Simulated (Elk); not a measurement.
Files that Elk wrote for YbPb, in atomic units. Method: Elk 11.2.3 with local patches, DFT, PBE, all-electron APW+lo, Dirac cores, scalar-relativistic bands.

```xyz
2
Lattice="3.5649 0.0000 0.0000 0.0000 3.5649 0.0000 0.0000 0.0000 4.5820" Properties=species:S:1:pos:R:3 pbc="T T T"
Yb    1.7824    1.7824    2.2910
Pb    0.0000    0.0000    0.0000
```

Structure from Materials Project entry mp-2673 (possibly hypothetical), not relaxed further.

The runs use a Γ-centred 8×8×6 k mesh, Fermi–Dirac smearing of 0.0544 eV, R·Kmax = 8 on the mean sphere radius, lmax = 10, no spin polarisation; no run of a second program bears this one out, and levels, gaps and moments can depend on Elk's basis and start.

Semilocal functionals without a Hubbard term describe localised f shells poorly; where the shell is localised, the real material differs.

EVALCORE.OUT

```
Species :    1 (Yb), atom :    1
 n =  1, l =  0, k =  1 :   -2247.605689    
 n =  2, l =  0, k =  1 :   -380.3015734    
 n =  2, l =  1, k =  1 :   -362.6822062    
 n =  2, l =  1, k =  2 :   -324.2006610    
 n =  3, l =  0, k =  1 :   -85.47291488    
 n =  3, l =  1, k =  1 :   -77.70758197    
 n =  3, l =  1, k =  2 :   -69.53942178    
 n =  3, l =  2, k =  2 :   -56.34248696    
 n =  3, l =  2, k =  3 :   -54.55815936    
 n =  4, l =  0, k =  1 :   -16.55663382    
 n =  4, l =  1, k =  1 :   -13.41538344    
 n =  4, l =  1, k =  2 :   -11.56532270    
 n =  4, l =  2, k =  2 :   -6.403909734    
 n =  4, l =  2, k =  3 :   -6.066878622    
Species :    2 (Pb), atom :    1
 n =  1, l =  0, k =  1 :   -3232.868875    
 n =  2, l =  0, k =  1 :   -577.3862911    
 n =  2, l =  1, k =  1 :   -554.3825921    
 n =  2, l =  1, k =  2 :   -473.9024409    
 n =  3, l =  0, k =  1 :   -138.2758742    
 n =  3, l =  1, k =  1 :   -127.9135574    
 n =  3, l =  1, k =  2 :   -109.9561731    
 n =  3, l =  2, k =  2 :   -92.96094390    
 n =  3, l =  2, k =  3 :   -89.14061197    
 n =  4, l =  0, k =  1 :   -30.99053179    
 n =  4, l =  1, k =  1 :   -26.50814126    
 n =  4, l =  1, k =  2 :   -22.11259877    
 n =  4, l =  2, k =  2 :   -14.82214816    
 n =  4, l =  2, k =  3 :   -14.00198409    
 n =  4, l =  3, k =  3 :   -4.565503714    
 n =  4, l =  3, k =  4 :   -4.380604351    
 n =  5, l =  0, k =  1 :   -4.876173046    
 n =  5, l =  1, k =  1 :   -3.348286003    
 n =  5, l =  1, k =  2 :   -2.527005725
```

EFG.OUT

```
(electric field gradient tensor is in Cartesian coordinates)
Species :    1 (Yb), atom :    1
 EFG tensor :
 -0.2152925132      0.1820047689E-17 -0.2002512467E-16
  0.1820047689E-17 -0.2152925132      0.5653734259E-17
 -0.2002512467E-16  0.5653734259E-17  0.4305850264    
 trace :  -0.3053113318E-14
 eigenvalues :
 -0.2152925132     -0.2152925132      0.4305850264    
Species :    2 (Pb), atom :    1
 EFG tensor :
  -2.194314481      0.4550932866E-17 -0.3433665824E-15
  0.4550932866E-17  -2.194314481      0.2009699795E-16
 -0.3433665824E-15  0.2009699795E-16   4.388628962    
 trace :  -0.6483702464E-13
 eigenvalues :
  -2.194314481      -2.194314481       4.388628962
```

LINENGY.OUT

```
Species : 1 (Yb), atom : 1
 APW functions :
  l = 0, energy derivative = 0 :   0.1500000000    
  l = 1, energy derivative = 0 :   0.1500000000    
  l = 2, energy derivative = 0 :   0.1500000000    
  l = 3, energy derivative = 0 :   0.1500000000    
  l = 4, energy derivative = 0 :   0.1500000000    
  l = 5, energy derivative = 0 :   0.1500000000    
  l = 6, energy derivative = 0 :   0.1500000000    
  l = 7, energy derivative = 0 :   0.1500000000    
  l = 8, energy derivative = 0 :   0.1500000000    
  l = 9, energy derivative = 0 :   0.1500000000    
  l = 10, energy derivative = 0 :   0.1500000000    
 local-orbital functions :
  l.o. = 1, l = 0, energy derivative = 0 :   0.1500000000    
  l.o. = 1, l = 0, energy derivative = 1 :   0.1500000000    
  l.o. = 2, l = 1, energy derivative = 0 :   0.1500000000    
  l.o. = 2, l = 1, energy derivative = 1 :   0.1500000000    
  l.o. = 3, l = 2, energy derivative = 0 :   0.1500000000    
  l.o. = 3, l = 2, energy derivative = 1 :   0.1500000000    
  l.o. = 4, l = 3, energy derivative = 0 :   0.1500000000    
  l.o. = 4, l = 3, energy derivative = 1 :   0.1500000000    
  l.o. = 5, l = 3, energy derivative = 0 :   0.1500000000    
  l.o. = 5, l = 3, energy derivative = 0 :   0.2254635249    
  l.o. = 6, l = 0, energy derivative = 0 :   0.1500000000    
  l.o. = 6, l = 0, energy derivative = 0 :   -1.658821098    
  l.o. = 7, l = 1, energy derivative = 0 :   0.1500000000    
  l.o. = 7, l = 1, energy derivative = 0 :  -0.6377704337    
  l.o. = 8, l = 3, energy derivative = 0 :   0.1500000000    
  l.o. = 8, l = 3, energy derivative = 1 :   0.1500000000    
  l.o. = 8, l = 3, energy derivative = 2 :   0.1500000000    
Species : 2 (Pb), atom : 1
 APW functions :
  l = 0, energy derivative = 0 :   0.1500000000    
  l = 1, energy derivative = 0 :   0.1500000000    
  l = 2, energy derivative = 0 :   0.1500000000    
  l = 3, energy derivative = 0 :   0.1500000000    
  l = 4, energy derivative = 0 :   0.1500000000    
  l = 5, energy derivative = 0 :   0.1500000000    
  l = 6, energy derivative = 0 :   0.1500000000    
  l = 7, energy derivative = 0 :   0.1500000000    
  l = 8, energy derivative = 0 :   0.1500000000    
  l = 9, energy derivative = 0 :   0.1500000000    
  l = 10, energy derivative = 0 :   0.1500000000    
 local-orbital functions :
  l.o. = 1, l = 0, energy derivative = 0 :   0.1500000000    
  l.o. = 1, l = 0, energy derivative = 1 :   0.1500000000    
  l.o. = 2, l = 1, energy derivative = 0 :   0.1500000000    
  l.o. = 2, l = 1, energy derivative = 1 :   0.1500000000    
  l.o. = 3, l = 2, energy derivative = 0 :   0.1500000000    
  l.o. = 3, l = 2, energy derivative = 1 :   0.1500000000    
  l.o. = 4, l = 2, energy derivative = 0 :   0.1500000000    
  l.o. = 4, l = 2, energy derivative = 0 :  -0.3659761985    
  l.o. = 5, l = 0, energy derivative = 0 :   0.1500000000    
  l.o. = 5, l = 0, energy derivative = 0 :   0.1135137091
```

Task: Convert the first atom's largest eigenvalue in EFG.OUT to Vzz in SI units.

Result: Elk prints second derivatives of an electron's potential energy, so Vzz = −(0.4306) × 9.7174×10²¹ V/m² = -4.18×10²¹ V/m².

Task: The reference level, the Fermi level, lies at 0.23880 Ha. How far below it, in eV, is the 3s level of the first atom?

Result: 2332.3 eV.

The Elk run behind this (2 atoms in its input) took 99 s (wall time) on one thread of Arm Neoverse V2. The command was `OMP_NUM_THREADS=1 elk`. The host was shared with other jobs.
